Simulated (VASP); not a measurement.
# LaBi in VASP: relaxing the cell

Where does LaBi in the rocksalt structure come to rest with PBE? The results are then set beside those of the unnamed code from the same starts.

Program: VASP 6.6.1. PAW datasets, plane waves, zero pressure. (Simulation; spin polarisation is off.)

**Experimental background.**

From “Asymmetric mass acquisition in LaBi - a new topological semimetal candidate”, 2016, arxiv:1604.08945, for a bulk crystal of LaBi: lattice constant a 6.5799 Å.

The results are compared with them further down.

## (1) The system as given

It is cubic, Fm-3m (No. 225); a = 7.420 Å in the conventional setting, 51.06 Å³ an atom. La has 6 Bi at 3.71 Å; Bi has 6 La at 3.71 Å.

Coordinates:

Space group Fm-3m (No. 225). a = 7.420 Å, b = 7.420 Å, c = 7.420 Å, α = 90.00°, β = 90.00°, γ = 90.00°
```csv
atom,site,symmetry,x,y,z
La,4a,m-3m,0.0000,0.0000,0.0000
Bi,4b,m-3m,0.5000,0.0000,0.0000
```

## (2) Relaxing with PBE

The input, INCAR:

```
ENCUT = 600.000000
SIGMA = 0.020000
EDIFF = 1.00e-07
EDIFFG = -5.00e-03
GGA = PE
PREC = Accurate
IBRION = 2
ISIF = 3
ISMEAR = -1
NBANDS = 20
NELM = 120
NSW = 40
LASPH = .TRUE.
LCHARG = .FALSE.
LWAVE = .FALSE.
LREAL = .FALSE.
```

The input, KPOINTS:

```
KPOINTS created by Atomic Simulation Environment
0
Gamma
6 6 6
0 0 0
```

The input, POSCAR:

```
La Bi
 1.0000000000000000
     0.0000000000000000    3.7099039999999999    3.7099039999999999
     3.7099039999999999    0.0000000000000000    3.7099039999999999
     3.7099039999999999    3.7099039999999999    0.0000000000000000
 La  Bi
   1   1
Cartesian
  0.0000000000000000  0.0000000000000000  0.0000000000000000
  3.7099039999999999  3.7099039999999999  3.7099039999999999
```

Potentials: the recommended PBE PAW datasets, 26 valence electrons in the neutral cell.

Command:

```sh
> mpirun -np 1 vasp_std
```

The first run moved the cell so far that it was started again from its end, on a fresh basis. The second run's POSCAR:

```
La Bi
 1.0000000000000000
    -0.0000000000000000    3.3298671619333478    3.3298671619333482
     3.3298671619333482   -0.0000000000000000    3.3298671619333482
     3.3298671619333482    3.3298671619333478    0.0000000000000000
 La  Bi
   1   1
Cartesian
  0.0000000000000000  0.0000000000000000  0.0000000000000000
  3.3298671619333482  3.3298671619333478  3.3298671619333482
```

The files below are the second run's.

Printed to the terminal (iteration lines stand in OSZICAR):

```text
POSCAR found type information on POSCAR LaBi
 POSCAR found :  2 types and       2 ions
 LDA part: xc-table for (Slater+PW92), standard interpolation
 POSCAR, INCAR and KPOINTS ok, starting setup
 FFT: planning ... GRIDC
 FFT: planning ... GRID_SOFT
 FFT: planning ... GRID
 WAVECAR not read
 WARNING: random wavefunctions but no delay for mixing, default for NELMDL
 entering main loop
 curvature:   0.00 expect dE= 0.000E+00 dE for cont linesearch  0.000E+00
 search vector abs. value=  0.159E-06
 reached required accuracy - stopping structural energy minimisation
```

OSZICAR:

```text
N       E                     dE             d eps       ncg     rms          rms(c)
DAV:   1     0.277996505132E+03    0.27800E+03   -0.12220E+04   656   0.197E+03
DAV:   2     0.240981531776E+02   -0.25390E+03   -0.24118E+03   776   0.350E+02
DAV:   3    -0.877958306412E+01   -0.32878E+02   -0.31935E+02   788   0.163E+02
DAV:   4    -0.108662057960E+02   -0.20866E+01   -0.20732E+01  1152   0.376E+01
DAV:   5    -0.109360298130E+02   -0.69824E-01   -0.69772E-01   968   0.537E+00    0.275E+00
DAV:   6    -0.109005707606E+02    0.35459E-01   -0.14319E-01  1224   0.266E+00    0.160E+00
DAV:   7    -0.109042103916E+02   -0.36396E-02   -0.11228E-01   984   0.300E+00    0.482E-01
DAV:   8    -0.109077193905E+02   -0.35090E-02   -0.79623E-03  1132   0.704E-01    0.259E-01
DAV:   9    -0.109078238031E+02   -0.10441E-03   -0.21986E-03  1072   0.458E-01    0.525E-02
DAV:  10    -0.109077848114E+02    0.38992E-04   -0.21173E-04  1072   0.137E-01    0.151E-02
DAV:  11    -0.109077910407E+02   -0.62292E-05   -0.12193E-05  1044   0.260E-02    0.475E-03
DAV:  12    -0.109077921295E+02   -0.10889E-05   -0.17557E-06  1000   0.103E-02    0.121E-03
DAV:  13    -0.109077920870E+02    0.42562E-07   -0.18660E-07   836   0.376E-03
   1 F= -.10907792E+02 E0= -.10907764E+02  d E =-.109078E+02
```

From OUTCAR:

```text
k-points           NKPTS =     16   k-points in BZ     NKDIM =     16   number of bands    NBANDS=     20

   NELECT =      26.0000    total number of electrons

   dimension x,y,z NGX =    40 NGY =   40 NGZ =   40
   dimension x,y,z NGXF=    80 NGYF=   80 NGZF=   80

  energy-cutoff  :      600.00
  volume of cell :       73.84
      direct lattice vectors                 reciprocal lattice vectors
     0.000000000  3.329867162  3.329867162    -0.150156140  0.150156140  0.150156140
     3.329867162  0.000000000  3.329867162     0.150156140 -0.150156140  0.150156140
     3.329867162  3.329867162  0.000000000     0.150156140  0.150156140 -0.150156140

 k-points in reciprocal lattice and weights: KPOINTS created by Atomic Simulation Env
   0.00000000  0.00000000  0.00000000       0.005
   0.16666667  0.00000000 -0.00000000       0.037
   0.33333333  0.00000000  0.00000000       0.037
   0.50000000  0.00000000 -0.00000000       0.019
   0.16666667  0.16666667  0.00000000       0.028
   0.33333333  0.16666667  0.00000000       0.111
   0.50000000  0.16666667  0.00000000       0.111
  -0.33333333  0.16666667  0.00000000       0.111
[... 8 more k-points ...]

 E-fermi :   6.5018

 k-point     1 :       0.0000    0.0000    0.0000
  band No.  band energies     occupation
      1     -26.3194      2.00000
      2     -15.0850      2.00000
      3     -15.0850      2.00000
      4     -15.0389      2.00000
      5     -15.0389      2.00000
      6     -15.0389      2.00000
      7      -9.9406      2.00000
      8      -9.9406      2.00000
      9      -9.9406      2.00000
     10      -3.8136      2.00000
     11       6.7765      0.00000
     12       6.7765      0.00000
     13       6.7765      0.00000
     14       7.7711      0.00000
     15       7.7711      0.00000
     16       7.7711      0.00000
     17       8.2310      0.00000
     18       8.5450      0.00000
     19       8.5524      0.00000
     20       8.5541      0.00000

 k-point     2 :       0.1667    0.0000   -0.0000
  band No.  band energies     occupation
      1     -26.3162      2.00000
      2     -15.0889      2.00000
      3     -15.0889      2.00000
      4     -15.0388      2.00000
      5     -15.0377      2.00000
      6     -15.0377      2.00000
      7     -10.0148      2.00000
      8      -9.9334      2.00000
      9      -9.9334      2.00000
     10      -3.5975      2.00000
     11       5.4518      2.00000
     12       6.0749      2.00000
     13       6.0749      2.00000
     14       7.7671      0.00000
     15       8.0024      0.00000
     16       8.0024      0.00000
     17       8.4112      0.00000
     18       8.4782      0.00000
     19       8.4789      0.00000
     20       8.5567      0.00000

 k-point     3 :       0.3333    0.0000    0.0000
  band No.  band energies     occupation
      1     -26.3098      2.00000
      2     -15.0968      2.00000
      3     -15.0968      2.00000
      4     -15.0387      2.00000
      5     -15.0350      2.00000
      6     -15.0350      2.00000
      7     -10.1542      2.00000
      8      -9.9189      2.00000
      9      -9.9189      2.00000
     10      -3.1376      2.00000
     11       3.9544      2.00000
     12       5.2684      2.00000
     13       5.2684      2.00000
     14       7.9513      0.00000
     15       8.2812      0.00000
     16       8.2812      0.00000
     17       8.4905      0.00000
     18       8.4905      0.00000
     19       8.5103      0.00000
     20       8.5618      0.00000

[... the tables of k-points 4 to 16 left out ...]

  Total        0.0014804      0.0014804      0.0014804     -0.0000000     -0.0000000     -0.0000000
  in kB        0.0321201      0.0321201      0.0321201     -0.0000000     -0.0000000     -0.0000000
  external PRESSURE =       0.0321201 kB  Pullay stress =       0.0000000 kB

 POSITION                                       TOTAL-FORCE (eV/Angst)
 -----------------------------------------------------------------------------------
      0.00000      0.00000      0.00000        -0.000000     -0.000000     -0.000000
      3.32987      3.32987      3.32987         0.000000      0.000000      0.000000
 -----------------------------------------------------------------------------------
    total drift:                                0.000000     -0.000000      0.000000

  FREE ENERGIE OF THE ION-ELECTRON SYSTEM (eV)
  ---------------------------------------------------
  free  energy   TOTEN  =       -10.9077920870 eV

  energy  without entropy=      -10.9077368235  energy(sigma->0) =      -10.90776446
```

CONTCAR

```
La Bi
   1.00000000000000
     0.0000000000000000    3.3298671619333478    3.3298671619333482
     3.3298671619333482    0.0000000000000000    3.3298671619333482
     3.3298671619333482    3.3298671619333478    0.0000000000000000
  La              Bi
     1     1
Direct
     0.0000000000000000    0.0000000000000000    0.0000000000000000
     0.5000000000000000    0.5000000000000000    0.5000000000000000

  0.00000000E+00  0.00000000E+00  0.00000000E+00
  0.00000000E+00  0.00000000E+00  0.00000000E+00
```

Hardware: 1 MPI rank of Intel Xeon 6975P-C, shared host.

|  | before | after | change |
| --- | --- | --- | --- |
| a (Å) | 7.420 | 6.660 | -10.24 % |
| volume (Å³/atom) | 51.061 | 36.922 | -27.69 % |
| shortest distance (Å) | 3.710 | 3.330 | -10.24 % |
| space group | Fm-3m | Fm-3m | same |

## (3) The relaxed cells

```
level  a (Å)  volume (Å³/atom)  space group  unnamed: volume (Å³/atom)
  PBE  6.660            36.922        Fm-3m                    36.996
```

**Reading.** The PBE run changed the volume by -27.7 % from its own start of 51.06 Å³/atom. A measured a is 6.5799 Å (quoted in “Asymmetric mass acquisition in LaBi - a new topological semimetal candidate”, 2016, arxiv:1604.08945); the misses are PBE +1.2 %. The two programs differ by at most 0.20 % in volume. Each program uses its own PAW datasets and cutoff.

Run time: the PBE relaxation behind this (2 atoms in its input) needed 16 s (wall time) on one MPI rank of Intel Xeon 6975P-C. The machine was shared with other jobs, which can slow a run.
